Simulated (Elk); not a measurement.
## Compton profiles of SnSe2 (P-3m1)

```yaml
crystal:
  lattice:
    - [3.81100, 0.00000, 0.00000]
    - [-1.90550, 3.30042, 0.00000]
    - [0.00000, 0.00000, 6.13600]
  atoms:
    - { symbol: Sn, position: [0.00000, 0.00000, 0.00000] }
    - { symbol: Se, position: [0.33333, 0.66667, 0.24900] }
    - { symbol: Se, position: [0.66667, 0.33333, 0.75100] }
```

Unless marked otherwise, the numbers come from PBEsol, all-electron APW+lo in Elk 11.2.3 with local patches, scalar-relativistic. k mesh 8×8×4, Fermi-Dirac smearing of 0.027 eV, RKmax 7.5. Cell and positions are as listed in the database, not relaxed. The structure is one entry of a database and needn't be the stable phase.

The momentum density of the 52 electrons in bands (cores left out) is summed up to 8 bohr⁻¹ and integrated over planes: J(p) = ∬ ρ(p) d²p⊥, in electrons a cell per bohr⁻¹, impulse approximation, no correlation correction.

(1) What are the directional profiles (Cartesian directions)?

(2) How many electrons have |p| along the first direction under 4 bohr⁻¹, and how large is the anisotropy?

(3) What does TB-mBJ change at p = 0?

Results:

(1) 

```
p (bohr⁻¹)    J[x]    J[y]    J[z]
      0.00  15.484  15.554  15.289
      0.25  15.080  14.922  14.848
      0.50  12.778  13.094  13.048
      0.75  10.246   9.946   9.972
      1.00   6.852   6.996   7.137
      1.25   5.611   5.643   5.720
      1.50   5.022   5.022   5.031
      1.75   4.504   4.494   4.500
      2.00   3.980   3.985   3.991
      2.25   3.501   3.497   3.498
      2.50   3.039   3.030   3.030
      2.75   2.586   2.599   2.599
      3.00   2.208   2.213   2.215
      3.25   1.886   1.879   1.880
      3.50   1.604   1.597   1.599
      3.75   1.347   1.355   1.357
      4.00   1.146   1.147   1.150
```

(2) Twice the area under J[x] is 44.28 (the cutoff trims the planes, and the coarse grid in p adds an error of a per cent or so) of 52; the rest lies at higher momentum, in the tails that orthogonality to the cores and any tightly bound shells give, or beyond the cutoff. Against J[x], the largest difference is J[y] − J[x] near p = 0.50, 0.316, or 2.0 % of J(0).

(3) J[x](0) goes from 15.484 to 15.438.

Keep in mind: this read-out of Elk was held against a second program or published values on a few crystals only; momentum cutoff trims the tails of tight shells.

Run times: of two timed runs behind this (inputs of 3 atoms), the shorter took 3.8 min of wall time and the longer 3.9 min, on 2 threads of Arm Neoverse V1. Launch command: `OMP_NUM_THREADS=2 elk`. The hosts were shared, so the times are rough.
